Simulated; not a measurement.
**LiRhO₂: a line through an energy map**

One line of a two-coordinate grid on LiRhO2 (R-3m, No. 166; 4 atoms in the cell): lattice constant a (and b) is varied, at lattice constant c = 13.638 Å.

The COD entry's cell or inner coordinates are ideal or old and differ from later refinements, so a difference from it is no clean test against experiment.

Computed with an electronic-structure code (DFT PBE, scalar-relativistic, plane waves, PAW, unless a step's input says otherwise).

40 further runs of the same task are left out: 40 set aside as unsound or not needed.

**1. Starting point**

It takes space group R-3m (No. 166, trigonal). Conventional cell: a = 3.078 Å, b = 3.078 Å, c = 14.169 Å, α = 90.00°, β = 90.00°, γ = 120.00°. Around Li (site symmetry -3m) lie 6 O at 2.20 Å. Rh (site symmetry -3m) has 6 O at 2.08 Å as nearest neighbours. Around O (site symmetry 3m) lie 3 Rh at 2.08 Å and 3 Li at 2.20 Å.

Structure file:

```
Li Rh O
1.0
     1.53917    0.88864    4.72310
    -1.53917    0.88864    4.72310
     0.00000   -1.77728    4.72310
Li Rh O
1 1 2
Direct
  0.50000 0.50000 0.50000
  0.00000 0.00000 0.00000
  0.25761 0.25761 0.25761
  0.74239 0.74239 0.74239
```

This cell was relaxed beforehand with the same method: volume 9.69 Å³/atom, gap on the mesh 1.39 eV.

**2. The scan**

The energy is mapped over the lattice constants a and c of the conventional cell.

First coordinate, lattice constant a (and b): 9 values from 2.986 to 3.171 Å. Second coordinate, lattice constant c: 9 values from 13.461 to 14.878 Å.

Nothing else is relaxed (fractional coordinates fixed). Energies count from the relaxed crystal. Points are written as (first, second).

**3. Point (2.986 Å, 13.638 Å)**

input.yaml reads:

```yaml
crystal:
  lattice:
    - [1.493, 0.8619839518, 4.5459666667]
    - [-1.493, 0.8619839518, 4.5459666667]
    - [0.0, -1.7239679039, 4.5459666666]
  atoms:
    - { symbol: Li, position: [0.5, 0.5, 0.5] }
    - { symbol: Rh, position: [0.0, 0.0, 0.0] }
    - { symbol: O, position: [0.2576090277, 0.2576090277, 0.2576090277] }
    - { symbol: O, position: [0.7423909723, 0.7423909723, 0.7423909723] }
basis:
  ecutwfc: 520.0
kpoints:
  mp_grid: { grid: [12, 12, 12] }
hamiltonian:
  xc: pbe
scf:
  occupations: { method: gaussian, width: 0.05 }
output:
  forces: true
  stress: true
  eigenvalues: true
```

Command:

```bash
dft run input.yaml --threads 1 --pin off --max-ram 2048MiB --backend cpu --events-out ev --progress --plain --runs-dir out
```

The program printed, shortened:

```text
Warning: RAYON_NUM_THREADS=1 ignored (pool sized by the plan → 1); use --threads N
[...]
Pseudopotentials: kind: paw
Pseudopotential: Li, paw, valence charge 3, recommended cutoff 420 eV (normal), Li.paw
Pseudopotential: Rh, paw, valence charge 17, recommended cutoff 420 eV (normal), Rh.paw
Pseudopotential: O, paw, valence charge 6, recommended cutoff 420 eV (normal), O.paw
Functional definition: PBE
[...]
Crystal: 4 atoms, lattice volume = 35.102 Å³
Basis set: ecut = 520 eV, 947 PW (Γ), FFT grids on a1−a3, a2−a3, a3, exchange–correlation on 48×48×80 points (8 copies of the dense FFT grid, shifted against one another)
Bands: 20, of which v1, the nominal top of the filled ones, is band 16 counted from 1 (15 counted from 0)
Symmetry: 12 space group operations
Space group: R-3m (ITA 166), of the structure as read, at distance tolerance 3.3e-5 Å
k-points: 189 of 1728
[...]
SCF iter   1: F=—  HF=-7742.164312 eV  |F-HF|=—  |Δ(HF+E_count)|=         —  Δρ=4.42e-3  dr2=2.30e-3  ethr=1.77e-3  ⟨swp⟩=5.9  Hψ=16904  notcnv=0
[...]
SCF iter   6: F=-7742.166077 eV  HF=-7742.166077 eV  |F-HF|=6.83e-10  |Δ(HF+E_count)|=   8.15e-9  Δρ=1.99e-6  dr2=3.97e-10  ethr=2.70e-11  ⟨swp⟩=2.0  Hψ=11765  notcnv=0
[...]
SCF converged after 6 iterations
Free energy (F): -7742.166077 eV
[...]
E sigma→0 (E₀):  -7742.166077 eV
Fermi energy:    14.172779 eV
[...]
--- Forces (eV/Å), atoms counted from 1 ---
  atom   1  Li    -0.00000000     0.00000000    -0.00000000
  atom   2  Rh     0.00000000    -0.00000000    -0.00000000
  atom   3  O      0.00000000     0.00000000    -1.16091659
  atom   4  O      0.00000000    -0.00000000     1.16091659
[...]
--- Stress (GPa, compression-positive) ---
       24.616077       0.000000       0.000000
        0.000000      24.616077       0.000000
        0.000000       0.000000      18.653567
  P = ⅓ Tr σ = 22.6286 GPa (226.286 kbar)
--- Band table (eV; the first three rows and the last of 189) ---
  k-point 0: bands = ["-65.4367", "-33.3206", "-33.3206", "-33.2920", "-32.0055", "-6.9463", "-5.2177", "5.5914", "6.3535", "6.3535", "10.2994", "10.2994", "10.5984", "11.3308", "11.3308", "13.3075", "16.1614", "16.1614", "17.9246", "19.8403"]
[...]
```

Wall time 4.2 s (1 thread of Intel Xeon 6975P-C (Granite Rapids), shared host); peak memory 0.48 GiB.

That is 58.0 meV/atom from the zero.

**4. Grid point (3.009 Å, 13.638 Å)**

input.yaml, as its differences from that of step 3:

```diff
@@ -2,5 +2,5 @@
   lattice:
-    - [1.493, 0.8619839518, 4.5459666667]
-    - [-1.493, 0.8619839518, 4.5459666667]
-    - [0.0, -1.7239679039, 4.5459666666]
+    - [1.50455, 0.8686523474, 4.5459666667]
+    - [-1.50455, 0.8686523474, 4.5459666667]
+    - [0.0, -1.7373046951, 4.5459666666]
   atoms:
```

Command:

```bash
dft run input.yaml --threads 1 --pin off --max-ram 2048MiB --backend cpu --events-out ev --progress --plain --runs-dir out
```

The program printed, shortened:

```text
Warning: RAYON_NUM_THREADS=1 ignored (pool sized by the plan → 1); use --threads N
[...]
[... 5 set-up lines as earlier in the session ...]
[...]
Crystal: 4 atoms, lattice volume = 35.648 Å³
Basis set: ecut = 520 eV, 959 PW (Γ), FFT grids on a1−a3, a2−a3, a3, exchange–correlation on 48×48×80 points (8 copies of the dense FFT grid, shifted against one another)
Bands: 20, of which v1, the nominal top of the filled ones, is band 16 counted from 1 (15 counted from 0)
[... 2 set-up lines as earlier in the session ...]
k-points: 189 of 1728
[...]
SCF converged after 6 iterations
Free energy (F): -7742.240469 eV
[...]
E sigma→0 (E₀):  -7742.240469 eV
Fermi energy:    13.835911 eV
[...]
--- Forces (eV/Å), atoms counted from 1 ---
  atom   1  Li     0.00000000     0.00000000     0.00000000
  atom   2  Rh    -0.00000000     0.00000000     0.00000000
  atom   3  O     -0.00000000     0.00000000    -0.92771437
  atom   4  O      0.00000000    -0.00000000     0.92771437
[...]
--- Stress (GPa, compression-positive) ---
       19.179504       0.000000       0.000000
        0.000000      19.179504       0.000000
        0.000000       0.000000      15.586483
  P = ⅓ Tr σ = 17.9818 GPa (179.818 kbar)
--- Band table (eV; the first three rows and the last of 189) ---
  k-point 0: bands = ["-65.7180", "-33.6065", "-33.6065", "-33.5578", "-32.2907", "-7.1178", "-5.4242", "5.4432", "6.1626", "6.1626", "10.0462", "10.0462", "10.3840", "11.0627", "11.0627", "13.0205", "15.8029", "15.8029", "17.5211", "19.4749"]
[...]
```

Wall time 4.5 s (1 thread of Intel Xeon 6975P-C (Granite Rapids), shared host); peak memory 0.49 GiB.

On the map this point reads 39.4 meV/atom.

**5. Variant: mp_grid.grid [8, 8, 8], dispersion d4**

input.yaml, as its differences from that of step 4:

```diff
@@ -13,5 +13,6 @@
 kpoints:
-  mp_grid: { grid: [12, 12, 12] }
+  mp_grid: { grid: [8, 8, 8] }
 hamiltonian:
   xc: pbe
+  dispersion: d4
 scf:
@@ -20,3 +21,3 @@
   forces: true
+  eigenvalues: true
   stress: true
-  eigenvalues: true
```

Command:

```bash
dft run input.yaml --threads 1 --pin off --max-ram 2048MiB --backend cpu --events-out ev --progress --plain --runs-dir out
```

The program printed, shortened:

```text
Warning: RAYON_NUM_THREADS=1 ignored (pool sized by the plan → 1); use --threads N
[...]
[... 5 set-up lines as earlier in the session ...]
[...]
Crystal: 4 atoms, lattice volume = 35.648 Å³
Basis set: ecut = 520 eV, 959 PW (Γ), FFT grids on a1−a3, a2−a3, a3, exchange–correlation on 48×48×80 points (8 copies of the dense FFT grid, shifted against one another)
Bands: 20, of which v1, the nominal top of the filled ones, is band 16 counted from 1 (15 counted from 0)
[... 2 set-up lines as earlier in the session ...]
k-points: 65 of 512
[...]
SCF converged after 6 iterations
Free energy (F): -7743.281022 eV
[...]
E sigma→0 (E₀):  -7743.281022 eV
Fermi energy:    13.833368 eV
[...]
--- Forces (eV/Å), atoms counted from 1 ---
  atom   1  Li    -0.00000000     0.00000000    -0.00000000
  atom   2  Rh    -0.00000000     0.00000000     0.00000000
  atom   3  O     -0.00000000     0.00000000    -0.93766310
  atom   4  O      0.00000000    -0.00000000     0.93766310
[...]
--- Stress (GPa, compression-positive) ---
       14.528259       0.000000       0.000000
        0.000000      14.528259       0.000000
        0.000000       0.000000      10.780753
  P = ⅓ Tr σ = 13.2791 GPa (132.791 kbar)
--- Band table (eV; the first three rows and the last of 65) ---
  k-point 0: bands = ["-65.7180", "-33.6065", "-33.6065", "-33.5578", "-32.2907", "-7.1178", "-5.4242", "5.4432", "6.1626", "6.1626", "10.0462", "10.0462", "10.3840", "11.0627", "11.0627", "13.0205", "15.8029", "15.8029", "17.5211", "19.4749"]
[...]
```

Wall time 2 s (1 thread of Intel Xeon 6975P-C (Granite Rapids), shared host); peak memory 0.39 GiB.

```tsv
run	ending	energy change	pressure (GPa)	gap (eV)	force (eV/Å)	cycles	time
step 4	converged	0	18.0	1.61	0.93	6	4.5 s
variant	converged	-260.1 meV/atom (offset of the dispersion model)	13.3	1.61	0.94	6	2 s
```

Changing the k-point mesh and dispersion term moves the energy by -260.1 meV/atom, and the pressure goes from 18.0 to 13.3 GPa. Cost: 2 s against 4.5 s.

**6. Point (3.032 Å, 13.638 Å)**

input.yaml, as its differences from that of step 4:

```diff
@@ -2,5 +2,5 @@
   lattice:
-    - [1.50455, 0.8686523474, 4.5459666667]
-    - [-1.50455, 0.8686523474, 4.5459666667]
-    - [0.0, -1.7373046951, 4.5459666666]
+    - [1.5161, 0.875320743, 4.5459666667]
+    - [-1.5161, 0.875320743, 4.5459666667]
+    - [0.0, -1.7506414864, 4.5459666666]
   atoms:
@@ -22 +22,5 @@
   eigenvalues: true
+  write_density: true
+  write_potential: true
+  elf: true
+  volumetric_format: npy
```

Command:

```bash
dft run input.yaml --threads 1 --pin off --max-ram 2048MiB --backend cpu --events-out ev --progress --plain --runs-dir out
```

The program printed:

```text
[... 36 lines left out ...]
SCF 1 converged in 6 iterations: F = -7742.297446 eV  dr2 = 4.12e-10
SCF converged after 6 iterations
Free energy (F): -7742.297446 eV
Harris-Foulkes:  -7742.297446 eV  (|F-HF|=4.74e-10)
Internal energy: -7742.297446 eV  (E = F + TS)
E sigma→0 (E₀):  -7742.297446 eV
Fermi energy:    13.512820 eV
--- Per-component energies (eV) ---
  E_band       = -265.751854
  E_kinetic    = 948.890019
  E_local      = -3060.020870  (includes V_loc(G=0)·N_el)
  E_nonlocal   = 420.005630
  E_hartree    = 1131.458885
  E_xc         = -380.731749
  E_vxc        = -481.505310  (∫ρ·V_xc dr)
  E_paw        = -3924.856896  (= ΣΔE_a)
  E_vpaw       = -356.040805  (= ΣTr[D̂ρ^β])
  E_aug_tail   = 0.001769  (compensation charges beyond the density's cutoff)
  E_ewald      = -2877.044234
  E_smearing   = -0.000000  (= −TS)
  E_closure    = -0.000000  (closes the sum)
  Σ components = -7742.297446   (vs F -7742.297446, Δ=0.00e0)
--- Forces (eV/Å), atoms counted from 1 ---
  atom   1  Li    -0.00000000     0.00000000     0.00000000
  atom   2  Rh     0.00000000    -0.00000000    -0.00000000
  atom   3  O     -0.00000000     0.00000000    -0.71156799
  atom   4  O      0.00000000    -0.00000000     0.71156799
  max |Σ_I F_I| component: 1.11e-16 eV/Å
--- Stress (GPa, compression-positive) ---
       14.118681      -0.000000       0.000000
       -0.000000      14.118681       0.000000
        0.000000       0.000000      12.791825
  P = ⅓ Tr σ = 13.6764 GPa (136.764 kbar)
--- Band table (eV; the first three rows and the last of 189) ---
  k-point 0: bands = ["-65.9938", "-33.8863", "-33.8863", "-33.8184", "-32.5707", "-7.2854", "-5.6262", "5.2987", "5.9766", "5.9766", "9.7990", "9.7990", "10.1731", "10.8001", "10.8001", "12.7379", "15.4513", "15.4513", "17.1270", "19.1193"]
  k-point 1: bands = ["-65.9926", "-33.9001", "-33.8894", "-33.8160", "-32.5695", "-7.2131", "-5.6612", "5.4052", "5.9729", "6.0414", "9.2675", "9.4823", "10.1523", "11.0864", "11.1315", "12.7418", "15.1850", "15.3962", "17.4171", "19.5435"]
  k-point 2: bands = ["-65.9894", "-33.9377", "-33.8979", "-33.8095", "-32.5661", "-7.0134", "-5.7533", "5.6548", "6.0530", "6.2072", "8.2871", "9.0193", "10.0634", "11.3765", "11.6277", "12.7303", "14.7511", "15.2737", "18.2000", "20.4755"]
  k-point 188: bands = ["-65.9938", "-33.8863", "-33.8863", "-33.8223", "-32.5666", "-7.0767", "-5.9238", "6.0270", "6.0270", "6.4450", "8.4819", "9.6825", "9.6825", "10.8123", "10.8123", "12.5446", "15.4430", "15.4430", "18.3804", "19.7807"]
```

It took 6.1 s on 1 thread of Intel Xeon 6975P-C (Granite Rapids), shared host; peak memory 0.49 GiB.

The maps below are laid out on this run's own conventional cell (a, b, c = 3.032, 3.032, 13.638 Å).

Density in a lattice plane of the grid's cell (edges 3.03 and 13.64 Å, at 0.000 of the third edge), which holds Li and Rh and O.

Values in e/Å³, 12 rows by 6 columns:
```
 0.41  0.29  0.34  0.50  0.34  0.28
 0.12  0.09  0.06  0.07  0.06  0.09
 7.62  2.90  0.36  0.16  0.35  2.90
 0.30  0.30  0.63  1.30  0.65  0.30
 0.06  0.11  0.34  0.60  0.34  0.11
 9.41  1.26  0.06  0.07  0.06  1.26
 0.06  0.11  0.34  0.60  0.34  0.11
 0.30  0.30  0.65  1.30  0.63  0.30
 7.62  2.90  0.35  0.16  0.36  2.90
 0.12  0.09  0.06  0.07  0.06  0.09
 0.41  0.28  0.34  0.50  0.34  0.29
15.08  7.28  0.70  0.23  0.70  7.28
```
Columns run along the first of these edges and rows up along the second, over one cell in 6 and 12 even steps from the bottom left corner. Atoms in the plane (fractional): Li at (1.00, 0.50), Rh at (0.00, 0.00), O at (1.00, 0.26), O at (1.00, 0.74).

ELF in the same plane.

Ten even steps from ' ' (0.02) to '@' (0.98):
```
##--::==::--
....--++--..
            
%%##..  ..##
--##--  --##
##**..==..**
    ..::..  
    ::==::  
..  ::==::  
@@++      ++
..  ::==::  
    ::==::  
    ..::..  
##**..==..**
--##--  --##
%%##..  ..##
            
....--++--..
##--::==::--
####::  ::##
```
Columns run along the first of these edges and rows up along the second, over one cell in 6 and 20 even steps from the bottom left corner. Atoms in the plane (fractional): Li at (1.00, 0.50), Rh at (0.00, 0.00), O at (1.00, 0.26), O at (1.00, 0.74).

Both are smooth fields of the valence electrons: close to the nuclei they are not physical.

The highest ELF values outside the cores: 0.87 beside O, off the lines to its neighbours, 0.7 Å from O; 0.84 in the shell around O, 0.6 Å from O; 0.83 on the O–Rh line, 0.7 Å from O.

Energy on the map's scale: 25.2 meV/atom.

[end of part 1 of 2]
